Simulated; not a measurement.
## SiC with Sb replacing Si: field gradients at two levels of theory

Cell: a supercell of SiC (wurtzite type, P6_3mc) built from an entry of the Crystallography Open Database (COD), with the ions relaxed around the defect (PBE).

```
Sb Si C
1.0
     6.15200    0.00000    0.00000
    -4.61400    7.99168    0.00000
     0.00000    0.00000   10.09600
Sb Si C
1 23 24
Cartesian
  0.0035 1.7784 0.0431
  -0.0003 1.7775 5.0887
  -1.5628 4.4607 0.0301
  -1.5481 4.4461 5.0747
  -3.0532 7.0750 0.0297
  -3.0745 7.0936 5.0746
  3.0764 1.7769 0.0331
  3.0755 1.7873 5.0783
  1.5622 4.4841 0.0287
  1.5468 4.4495 5.0762
  -0.0226 7.0579 0.0280
  -0.0026 7.0901 5.0764
  1.5660 0.8679 2.6077
  1.5650 0.8715 7.5472
  0.0005 3.5891 2.6063
  -0.0001 3.5850 7.5472
  -1.5387 6.2148 2.5535
  -1.5411 6.2113 7.5931
  4.5866 0.8669 2.6069
  4.5878 0.8700 7.5486
  3.0751 3.5543 2.5524
  3.0756 3.5540 7.5924
  1.5386 6.2186 2.5524
  1.5409 6.2199 7.5930
  0.0010 1.7772 2.1087
  0.0005 1.7756 6.9917
  -1.5349 4.4348 1.9175
  -1.5496 4.4438 6.9547
  -3.0753 7.1075 1.9176
  -3.0739 7.0916 6.9543
  3.0767 1.7717 1.9217
  3.0768 1.7900 6.9486
  1.5355 4.4385 1.9162
  1.5501 4.4481 6.9581
  0.0004 7.1054 1.9171
  -0.0013 7.0872 6.9582
  1.5449 0.8838 4.4750
  1.6696 0.8063 9.4219
  -0.0003 3.5652 4.4763
  0.0018 3.7171 9.4257
  -1.5398 6.2152 4.4356
  -1.5497 6.1955 9.4829
  4.6052 0.8821 4.4754
  4.4861 0.8015 9.4249
  3.0740 3.5541 4.4343
  3.0720 3.5444 9.4897
  1.5380 6.2200 4.4361
  1.5479 6.2433 9.4870
```

Atoms are numbered from 1 in the order listed; like atoms form one site, named after its first atom.

First run. The numbers come from a DFT calculation (PBE, plane waves and PAW, scalar-relativistic, collinear spin, 420 eV cutoff, Γ-centred 4×3×2 k-points, Fermi–Dirac smearing 0.01 eV). Start moments as typed (μB): 1 on each Sb, none on the rest.

```
site  atom  V_zz (10²¹ V/m²)     η
  Sb     1              2.38  0.15
 Si3     3             -0.97  0.15
 Si7     7             -0.88  0.09
 Si8     8             -0.13  0.39
 Si9     9             -0.65  0.37
Si14    14              1.15  0.71
Si16    16              1.21  0.76
Si17    17             -0.16  0.23
Si20    20              1.12  0.74
Si23    23              0.15  0.99
 C25    25              2.09  0.01
 C38    38              1.88  0.19
 C40    40              1.95  0.09
 C44    44              1.89  0.14
```

Second run. The same atoms and settings, except that the functional is r2SCAN and the cutoff is 500 eV.

Question: Given the first result, estimate the second.

Answer: 

```
site  atom   V_zz     η  change of V_zz
  Sb     1   2.64  0.14           +0.26
 Si3     3  -0.99  0.17           -0.02
 Si7     7  -0.91  0.09           -0.03
 Si8     8  -0.14  0.06           -0.01
 Si9     9  -0.68  0.35           -0.03
Si14    14   1.21  0.67           +0.06
Si16    16   1.27  0.71           +0.06
Si17    17  -0.13  0.28           +0.03
Si20    20   1.17  0.70           +0.05
Si23    23   0.14  0.79           -0.01
 C25    25   2.13  0.01           +0.04
 C38    38   1.92  0.19           +0.04
 C40    40   2.00  0.09           +0.05
 C44    44   1.93  0.14           +0.04
```

The largest change of V_zz is on Sb, from 2.38 to 2.64. In per cent, |V_zz| changes by +11 on Sb, +2 on C (all sites that start above 2). Where |V_zz| stays above 0.1, η moves most on Si8, from 0.39 to 0.06. The table leaves out 34 of the 48 sites, with |V_zz| up to 0.89; their tensors move by 0.04 at most along any direction. The statements above cover all sites.

The defect repeats with the cell of 48 atoms, so it feels its images: sites between two images don't show the values beside a lone defect, and zeros or small values of η there can come from the images' arrangement. C and Si carry a gradient in the pure host already, so the values there aren't the defect's effect alone. The defect cell has no gap above 0.1 eV on its mesh, so the values can hang on the smearing and the k-mesh. Without spin–orbit coupling (the program notes it for Sb) the gradients can shift by some per cent, and by up to a factor of two, as the program warns. With these PAW files V_zz is typically within 2 to 3 % of all-electron values, but misses above 10 % occur on Sb. The start moments die out, and the run ends without spin.
For the first run: The centre was started off its lattice site, so that it could distort. The cell keeps the host's lattice, where the PBE pressure is 7 GPa.
For the second run: The program didn't check the stability of this electronic state in full, so a lower one may lie near.

Cost: of two timed runs behind this (inputs of 48 atoms), the shorter took 2.4 min of wall time and the longer 2.5 min, on 4 threads of AMD EPYC 9R14 (Zen 4). Launch command: `dft run input.yaml --threads 4 --pin off --max-ram 10240MiB --backend cpu --events-out ev --progress --plain --runs-dir out`. The machines were shared, and the program was a development build.
